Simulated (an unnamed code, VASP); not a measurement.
**ZrNi in two plane-wave programs**

Wanted: the spread between two codes on one cell, functional and k mesh. The cell is taken from a series of runs on this material, whose earlier steps may have relaxed, scaled, displaced or heated it; both programs get it as it stands.

Method: plane waves, with VASP 6.6.1 beside it; LDA, in the unnamed code.

### 1. The starting structure

It takes space group Cmcm (No. 63, orthorhombic). Conventional cell: a = 3.268 Å, b = 9.937 Å, c = 4.101 Å, α = 90.00°, β = 90.00°, γ = 90.00°. Nearest to Zr lie 7 Ni at 2.68 to 2.77 Å. Nearest to Ni lie 2 Ni at 2.62 Å and 7 Zr at 2.68 to 2.77 Å. Farther neighbours are not listed.

As a file:

```xyz
4
Lattice="1.6340 -4.9685 0.0000 1.6340 4.9685 0.0000 0.0000 0.0000 4.1010" Properties=species:S:1:pos:R:3 pbc="T T T"
Zr    1.6340   -1.3822    1.0252
Zr    1.6340    1.3822    3.0758
Ni    1.6340   -4.1566    1.0252
Ni    1.6340    4.1566    3.0758
```

### 2. VASP: single point, LDA

A single point takes one fixed geometry, so differences don't come from the geometry; what else differs is listed under the comparison.

Lines of VASP's logs that name or quote its potential files are left out.

Contents of INCAR:

```
SYSTEM = ZrNi
PREC = Accurate
ENCUT = 600
EDIFF = 1E-06
NELM = 120
ISMEAR = 0
SIGMA = 0.1
LREAL = .FALSE.
ALGO = Normal
GGA = PW92
NBANDS = 28
LASPH = .TRUE.
LORBIT = 11
LWAVE = .FALSE.
LCHARG = .FALSE.
ISIF = 2
GGA_COMPAT = .FALSE.
```

Contents of POSCAR:

```
ZrNi
1.0
    1.6340000000     -4.9685000000      0.0000000000
    1.6340000000      4.9685000000      0.0000000000
    0.0000000000      0.0000000000      4.1010000000
Zr Ni
2 2
Direct
    0.6391000000      0.3609000000      0.2500000000
    0.3609000000      0.6391000000      0.7500000000
    0.9183000000      0.0817000000      0.2500000000
    0.0817000000      0.9183000000      0.7500000000
```

Contents of KPOINTS:

```
Automatic mesh
0
Gamma
12 12 8
0 0 0
```

Potentials, in the order of the species: Zr_sv and Ni (LDA family, release 64).

Command:

```bash
$ mpirun -np 1 vasp_std
```

Numbers of over 12 decimals in the logs are rounded to 6 here.

Log:

```text
[banner, memory and clock lines left out]
running    1 mpi-ranks, on    1 nodes
 distrk:  each k-point on    1 cores,    1 groups
 distr:  one band on    1 cores,    1 groups

 POSCAR found type information on POSCAR ZrNi
 POSCAR found :  2 types and       4 ions
|                                                                             |
|               ----> ADVICE to this user running VASP <----                  |
|                                                                             |
|     You enforced a specific xc type in the INCAR file but a different       |
|     [... a line on the potential file left out ...]
|     I HOPE YOU KNOW WHAT YOU ARE DOING!                                     |
|                                                                             |

 LDA part: xc-table for (Slater(with rela. corr.)+PW92), standard interpolation
 POSCAR, INCAR and KPOINTS ok, starting setup
 FFT: planning ... GRIDC
 FFT: planning ... GRID_SOFT
 FFT: planning ... GRID
 WAVECAR not read
 entering main loop
       N       E                     dE             d eps       ncg     rms          rms(c)
DAV:   1     0.494917791717E+03    0.49492E+03   -0.23360E+04 12040   0.206E+03
DAV:   2     0.146550983193E+02   -0.48026E+03   -0.46778E+03 13200   0.488E+02
DAV:   3    -0.308572002572E+02   -0.45512E+02   -0.43124E+02 14924   0.162E+02
DAV:   4    -0.366956835638E+02   -0.58385E+01   -0.57980E+01 21740   0.391E+01
DAV:   5    -0.368425587775E+02   -0.14688E+00   -0.14678E+00 15276   0.674E+00    0.244E+01
DAV:   6    -0.410267705575E+02   -0.41842E+01   -0.66526E+01 15100   0.105E+02    0.227E+01
DAV:   7    -0.336219532748E+02    0.74048E+01   -0.26340E+01 16276   0.639E+01    0.731E+00
DAV:   8    -0.337064663621E+02   -0.84513E-01   -0.40822E+00 15164   0.906E+00    0.448E+00
DAV:   9    -0.335705805548E+02    0.13589E+00   -0.87704E-01 17720   0.112E+01    0.135E+00
DAV:  10    -0.335720303183E+02   -0.14498E-02   -0.62369E-02 14864   0.218E+00    0.841E-01
DAV:  11    -0.335713124420E+02    0.71788E-03   -0.14522E-02 17256   0.103E+00    0.340E-01
DAV:  12    -0.335703600941E+02    0.95235E-03   -0.30640E-03 17308   0.649E-01    0.103E-01
DAV:  13    -0.335703518571E+02    0.82370E-05   -0.34363E-04 17276   0.137E-01    0.223E-02
DAV:  14    -0.335703517690E+02    0.88075E-07   -0.13878E-05 14424   0.264E-02    0.831E-03
DAV:  15    -0.335703510880E+02    0.68105E-06   -0.18151E-06  8504   0.173E-02
   1 F= -.33570351E+02 E0= -.33562671E+02  d E =-.153609E-01
```

Parts of OUTCAR (step 2):

```text
ion  position               nearest neighbor table
   1  0.639  0.361  0.250-   4 2.68   4 2.68   4 2.68   4 2.68   3 2.74   3 2.74   3 2.77   2 3.43
                             2 3.43   2 3.43   2 3.43   2 3.44   2 3.44
   2  0.361  0.639  0.750-   3 2.68   3 2.68   3 2.68   3 2.68   4 2.74   4 2.74   4 2.77   1 3.43
                             1 3.43   1 3.43   1 3.43   1 3.44   1 3.44
   3  0.918  0.082  0.250-   4 2.62   4 2.62   2 2.68   2 2.68   2 2.68   2 2.68   1 2.74   1 2.74
                             1 2.77
   4  0.082  0.918  0.750-   3 2.62   3 2.62   1 2.68   1 2.68   1 2.68   1 2.68   2 2.74   2 2.74
                             2 2.77

  LATTYP: Found a base centered orthorhombic cell.
 ALAT       =     3.2680000000
 B/A-ratio  =     3.0406976744
 C/A-ratio  =     1.2548959608

 Subroutine GETGRP returns: Found  8 space group operations
 (whereof  4 operations were pure point group operations)

The static configuration has the point symmetry C_2h.
 The point group associated with its full space group is D_2h.

 Found    215 irreducible k-points:

   k-points           NKPTS =    215   k-points in BZ     NKDIM =    215   number of bands    NBANDS=     28

   dimension x,y,z NGX =    42 NGY =   42 NGZ =   36
   dimension x,y,z NGXF=    84 NGYF=   84 NGZF=   72

   ENCUT  =  600.0 eV  44.10 Ry    6.64 a.u.  10.45 10.45  8.19*2*pi/ulx,y,z

   NELECT =      44.0000    total number of electrons

 k-points in reciprocal lattice and weights: Automatic mesh
   0.00000000  0.00000000  0.00000000       0.001
   0.08333333  0.00000000  0.00000000       0.003
   0.16666667  0.00000000  0.00000000       0.003
   0.25000000  0.00000000  0.00000000       0.003
   0.33333333  0.00000000  0.00000000       0.003
   0.41666667  0.00000000  0.00000000       0.003
   0.50000000  0.00000000  0.00000000       0.002
   0.08333333  0.08333333  0.00000000       0.002
   0.16666667  0.08333333  0.00000000       0.003
[...]
-0.41666667  0.41666667  0.50000000       0.002
   0.50000000  0.50000000  0.50000000       0.001

 average (electrostatic) potential at core
       1 -74.1935       2 -74.1935       3 -82.1630       4 -82.1630

 E-fermi :   9.2056

 k-point     1 :       0.0000    0.0000    0.0000
  band No.  band energies     occupation
    ...
     16       7.0378      2.00000
     17       7.2390      2.00000
     18       7.3533      2.00000
     19       7.4854      2.00000
     20       7.6260      2.00000
     21       9.2832      0.27214
     22       9.5432      0.00000
     23       9.6914      0.00000
     24      10.2072      0.00000
     25      11.4037      0.00000
    ...

 k-point     2 :       0.0833    0.0000    0.0000
  band No.  band energies     occupation
    ...
     17       7.2365      2.00000
     18       7.3725      2.00000
     19       7.4617      2.00000
     20       7.6116      2.00000
     21       9.0627      1.95676
     22       9.5085      0.00002
     23       9.7272      0.00000
     24      10.2219      0.00000
     25      11.1358      0.00000
     26      11.3819      0.00000
    ...

 k-point     3 :       0.1667    0.0000    0.0000
  band No.  band energies     occupation
    ...
     17       7.2053      2.00000
     18       7.3993      2.00000
     19       7.4414      2.00000
     20       7.5707      2.00000
     21       8.6382      2.00000
     22       9.4297      0.00153
     23       9.7605      0.00000
     24      10.2561      0.00000
     25      10.4015      0.00000
     26      11.4038      0.00000
    ...

  Total       -3.1107343     -3.5588092     -4.0895406      0.0000000     -0.0000000      0.0000000
  in kB      -74.8473434    -85.6284683    -98.3983908      0.0000000     -0.0000000      0.0000000
  external PRESSURE =     -86.2914009 kB  Pullay stress =       0.0000000 kB

  energy-cutoff  :      600.00
  volume of cell :       66.59
      direct lattice vectors                 reciprocal lattice vectors
     1.634000000 -4.968500000  0.000000000     0.305997552 -0.100633994  0.000000000
     1.634000000  4.968500000  0.000000000     0.305997552  0.100633994  0.000000000
     0.000000000  0.000000000  4.101000000     0.000000000  0.000000000  0.243842965

 POSITION                                       TOTAL-FORCE (eV/Angst)
 -----------------------------------------------------------------------------------
      1.63400     -1.38224      1.02525         0.000000      0.210241      0.000000
      1.63400      1.38224      3.07575         0.000000     -0.210241      0.000000
      1.63400     -4.15665      1.02525         0.000000     -0.007265     -0.000000
      1.63400      4.15665      3.07575         0.000000      0.007265      0.000000
 -----------------------------------------------------------------------------------
    total drift:                               -0.000000     -0.000000      0.000000

  FREE ENERGIE OF THE ION-ELECTRON SYSTEM (eV)
  ---------------------------------------------------
  free  energy   TOTEN  =       -33.5703510880 eV

  energy  without entropy=      -33.5549901529  energy(sigma->0) =      -33.56267062

 total charge
# of ion       s       p       d       tot
------------------------------------------
    1        2.223   5.985   1.585   9.793
    2        2.223   5.985   1.585   9.793
    3        0.601   0.466   8.335   9.402
    4        0.601   0.466   8.335   9.402
--------------------------------------------------
tot          5.649  12.902  19.840  38.391

[... 3 further parts left out ...]
```

This run has no spin polarisation, so a moment on Ni, if there is one, isn't seen.

### 3. The unnamed code: single point, LDA

The unnamed code runs on its default PAW (the set named soft_2) files.

The same cell, functional (in two slightly different forms), mesh and smearing now go to the unnamed code.

Contents of input.yaml:

```yaml
crystal:
  lattice:
    - [1.634, -4.9685, 0.0]
    - [1.634, 4.9685, 0.0]
    - [0.0, 0.0, 4.101]
  atoms:
    - { symbol: Zr, position: [0.6391, 0.3609, 0.25] }
    - { symbol: Zr, position: [0.3609, 0.6391, 0.75] }
    - { symbol: Ni, position: [0.9183, 0.0817, 0.25] }
    - { symbol: Ni, position: [0.0817, 0.9183, 0.75] }
kpoints:
  mp_grid: { grid: [12, 12, 8] }
hamiltonian:
  xc: lda
scf:
  occupations: { method: gaussian, width: 0.1 }
output:
  forces: true
  stress: true
  eigenvalues: true
basis:
  ecutwfc: 420.0
```

Command:

```bash
$ dft run input.yaml --threads 4 --pin off --max-ram 8192MiB --backend cpu --events-out ev --progress --plain --runs-dir out
```

Log:

```text
Engine: dft, aarch64-unknown-linux-gnu
Pseudopotentials: kind: paw
Pseudopotential: Zr, paw, valence charge 12, recommended cutoff 420 eV (normal), Zr.paw
Pseudopotential: Ni, paw, valence charge 18, recommended cutoff 420 eV (normal), Ni.paw
Functional definition: SPW92
  exchange = slater_x
  correlation = pw_c
Crystal: 4 atoms, lattice volume = 66.588 Å³
Basis set: ecut = 420 eV, 1301 PW (Γ)
Bands: 36, of which v1, the nominal top of the filled ones, is band 30 counted from 1 (29 counted from 0)
Symmetry: 8 space group operations
Space group: Cmcm (ITA 63), of the structure as read, at distance tolerance 4.1e-5 Å
k-points: 215 of 1152
Non-local potential: Zr, projectors of the file, l = 0: 3, l = 1: 2, l = 2: 2, l = 3: 2
Non-local potential: Ni, projectors of the file, l = 0: 3, l = 1: 2, l = 2: 3, l = 3: 1
PAW form: soft (Blöchl's): semilocal exchange-correlation on the pseudo side does not see the compensation charge
PAW frozen core: Zr, regenerated for the run's functional, and the local potential with it (the file was generated under x = pbe(κ = 0.804, μ = 0.219515), c = pbe(β = 0.066725))
PAW frozen core: Ni, regenerated for the run's functional, and the local potential with it (the file was generated under x = pbe(κ = 0.804, μ = 0.219515), c = pbe(β = 0.066725))
PAW one-centre angular grid: Zr, 590 points (default); XC on 64 Gauss nodes
PAW one-centre angular grid: Ni, 590 points (default); XC on 64 Gauss nodes
Initial density: superposition of atomic densities (neutral atoms: chi_scale 0, normalization atom), corrected by the library's trained network
Initial wavefunctions: pseudopotential atomic-orbital guess
Functional: x = slater, c = lda
SCF iter   1: F=—  HF=-19703.566676 eV  |F-HF|=—  |Δ(HF+E_count)|=         —  Δρ=1.71e-2  dr2=9.23e-2  ethr=1.77e-3  ⟨swp⟩=4.8  Hψ=24576  notcnv=0
preconditioner: auto → Kerker (q_TF=auto, 2.681 Å⁻¹)  [metal: Δε(μ)=0.006 eV  Ē_g=11.341 eV  σ=0.100 eV  W_gap=0.03  n_scr=22 (ndim 8)  ℏωp=28.8 eV  f_vac=0.000  D(μ)=2.76/eV (n_scr^D=26)]
SCF iter   2: F=—  HF=-19703.552451 eV  |F-HF|=—  |Δ(HF+E_count)|=   1.42e-2  Δρ=4.86e-3  dr2=1.05e-2  ethr=1.54e-4  ⟨swp⟩=2.5  Hψ=13899  notcnv=0  defer=182
SCF iter   3: F=—  HF=-19703.550242 eV  |F-HF|=—  |Δ(HF+E_count)|=   2.21e-3  Δρ=1.72e-3  dr2=2.41e-3  ethr=1.75e-5  ⟨swp⟩=1.3  Hψ=9059  notcnv=0  defer=182
SCF iter   4: F=—  HF=-19703.549634 eV  |F-HF|=—  |Δ(HF+E_count)|=   6.08e-4  Δρ=3.76e-4  dr2=1.23e-4  ethr=4.02e-6  ⟨swp⟩=2.3  Hψ=10872  notcnv=0  defer=182
SCF iter   5: F=—  HF=-19703.549613 eV  |F-HF|=—  |Δ(HF+E_count)|=   2.11e-5  Δρ=6.89e-5  dr2=2.31e-6  ethr=2.06e-7  ⟨swp⟩=2.2  Hψ=10466  notcnv=0  defer=182
SCF iter   6: F=—  HF=-19703.549612 eV  |F-HF|=—  |Δ(HF+E_count)|=   1.21e-6  Δρ=4.05e-5  dr2=9.47e-7  ethr=3.86e-9  ⟨swp⟩=2.0  Hψ=13915  notcnv=0  defer=182
SCF iter   7: F=-19703.549611 eV  HF=-19703.549612 eV  |F-HF|=4.40e-8  |Δ(HF+E_count)|=   4.19e-8  Δρ=9.05e-6  dr2=3.30e-8  ethr=1.67e-10  ⟨swp⟩=5.9  Hψ=31597  notcnv=0
SCF 1 converged in 7 iterations: F = -19703.549611 eV  dr2 = 3.30e-8
  greatest PAW one-centre occupation: 1.001 electrons in one spin orbital (limit 2), on the Ni atom at site 3 (counted from 0), in its partial waves of l = 1
SCF converged after 7 iterations
Free energy (F): -19703.549611 eV
Harris-Foulkes:  -19703.549612 eV  (|F-HF|=4.40e-8)
Internal energy: -19703.534768 eV  (E = F + TS)
E sigma→0 (E₀):  -19703.542190 eV
Entropy (-TS):   -0.014844 eV (-3.711 meV/atom)
Fermi energy:    15.472084 eV
--- Per-component energies (eV) ---
  E_band       = -826.870146
  E_kinetic    = 1235.737778
  E_local      = -9857.844690  (includes V_loc(G=0)·N_el)
  E_nonlocal   = 1439.556185
  E_hartree    = 4085.939869
  E_xc         = -491.505110
  E_vxc        = -602.002296  (∫ρ·V_xc dr)
  E_paw        = -8821.861372  (= ΣΔE_a)
  E_vpaw       = -1214.206162  (= ΣTr[D̂ρ^β])
  E_aug_tail   = 0.000921  (compensation charges beyond the density's cutoff)
  E_ewald      = -7295.167392
  E_core_change = 1.609043  (= ΣΔE_core)
  E_smearing   = -0.014844  (= −TS)
  E_closure    = 0.000000  (closes the sum)
  Σ components = -19703.549611   (vs F -19703.549611, Δ=0.00e0)
--- Forces (eV/Å), atoms counted from 1 ---
  atom   1  Zr     0.00000000     0.21087095     0.00000000
  atom   2  Zr    -0.00000000    -0.21087095    -0.00000000
  atom   3  Ni     0.00000000     0.00311462     0.00000000
  atom   4  Ni    -0.00000000    -0.00311462    -0.00000000
  max |Σ_I F_I| component: 2.73e-17 eV/Å
--- Stress (GPa, compression-positive) ---
       -7.529853      -0.000000       0.000000
       -0.000000      -8.518312      -0.000000
        0.000000      -0.000000      -9.891898
  P = ⅓ Tr σ = -8.6467 GPa (-86.467 kbar)
--- Band table (eV; the first three rows and the last of 215) ---
  k-point 0: bands = [... 26 lower, 13.7731, 13.9140, 15.5275, 15.8328, 15.9752, 16.4930, 17.6788, 17.8471, ... 2 higher]
  k-point 1: bands = [... 26 lower, 13.7487, 13.7570, 15.5723, 15.6660, 15.9493, 16.3772, 17.3863, 17.6439, ... 2 higher]
  k-point 2: bands = [... 26 lower, 13.7351, 13.7629, 14.8489, 15.8520, 15.8892, 16.0816, 16.7618, 17.4449, ... 2 higher]
  k-point 214: bands = [... 26 lower, 13.7093, 13.7093, 14.4245, 14.4245, 16.3103, 16.3103, 17.4704, 17.4704, ... 2 higher]
```

It took 7.1 s on 4 threads of Arm Neoverse V1, shared host; peak memory 0.64 GiB.

The column dr2 measures how far the density is from self-consistency, as an energy; F and HF (Harris–Foulkes) agree once it is small.

The run ends at a pressure of -8.65 GPa, with forces up to 0.21 eV/Å.

### 4. Comparison

Known differences besides the potentials themselves: the data sets hold 60 valence electrons in the unnamed code (on its default PAW (the set named soft_2) files) and 44 in VASP; the cutoff is 420 eV in the unnamed code and 600 eV in VASP; VASP's log shows a relativistic correction to its local exchange, the unnamed code's none. Total energies have different zeros and are not compared.

The two programs side by side:

```csv
quantity,unnamed code,VASP,difference
pressure (GPa),-8.65,-8.63,-0.02
```

Forces (eV/Å; atoms numbered as in POSCAR):

```csv
atom,"unnamed code x, y, z","VASP x, y, z"
Zr1,"0.000, 0.211, 0.000","0.000, 0.210, 0.000"
Zr2,"0.000, -0.211, 0.000","0.000, -0.210, 0.000"
Ni3,"0.000, 0.003, 0.000","0.000, -0.007, 0.000"
Ni4,"0.000, -0.003, 0.000","0.000, 0.007, 0.000"
```

The forces differ by 4.2 meV/Å r.m.s., which is 4.9 % of the r.m.s. force of 0.086 eV/Å (both taken over all components).

### 5. Results

```yaml
r_m_s_force_difference_single_point_lda: 4.2 meV/Å
```

What this shows: The r.m.s. force difference is 4.2 meV/Å (single point, LDA), within the 12 meV/Å picked in this series as the mark of a large difference. The data sets hold unlike numbers of valence electrons (60 in the unnamed code and 44 in VASP), so part of the differences may come from the potentials. How closely two codes agree says nothing of how well the functional describes the real material.

[Lines on the potential files, build, host, timing and source positions are cut from VASP's logs without a mark.]

[Logs are printed without paths, hosts, clocks, repeated set-up lines and the standing remarks that a program may print on its own settings, such as how far it seeks lower states.]

[Hosts, paths, dates, database ids (printed as entryN), source tags and the programs' standing remarks are cut or masked in the printed files.]

[VASP runs that did not converge can be left out without a line of their own.]
